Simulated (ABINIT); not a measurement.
Here is an ABINIT 10.8.3 (patched build) calculation.

The input run.abi:

```
pp_dirpath "./"
pseudos "Pb.GGA_PBE-JTH.xml, O.GGA_PBE-JTH.xml"

acell 7.5400072373 7.5400072373 9.4675278844
rprim
     1.0000000000     0.0000000000     0.0000000000
     0.0000000000     1.0000000000     0.0000000000
     0.0000000000     0.0000000000     1.0000000000
ntypat 2
znucl 82 8
natom 4
typat 1 1 2 2
xcart
     1.9950000000     0.0000000000     3.8076000000
     0.0000000000     1.9950000000     1.2024000000
     1.9950000000     1.9950000000     0.0000000000
     0.0000000000     0.0000000000     0.0000000000 Angstrom

ecut 23.0
pawecutdg 45.0

kptopt 1
ngkpt 4 4 4
nshiftk 1
shiftk 0.0 0.0 0.0

ixc -116133

nband 24
occopt 3
tsmear 0.00183747

nstep 100
tolvrs 1.0e-9

iomode 3
prtwf 0
prtden 0
prteig 0
prtebands 0
enunit 2
```

Potentials or basis: JTH PAW PBE v2.0.

The run is started by

```console
$ abinit run.abi > log 2>&1
```

Q: What does it give for the largest force?

A: 0.277 eV/Å.

Q: Estimate the band gap on the k mesh.

A: 1.11 eV, indirect (least direct gap 2.04 eV).

Forces on the atoms (eV/Å):
```
Pb   0.000  0.000  0.277
Pb   0.000  0.000 -0.277
O    0.000  0.000  0.000
O    0.000  0.000  0.000
```

Caveat: the PAW data sets were made with another functional, which shifts forces and pressure a little; spin-orbit coupling is left out, which as a rule narrows the gap of such compounds by several tenths of an eV. A k mesh can miss the band edges.

Time and hardware: the PBEsol single point behind this (4 atoms in its input) took 2.9 min of wall time on one thread of Intel Xeon at 2.7 GHz. The host was shared with other jobs, which can slow a run.
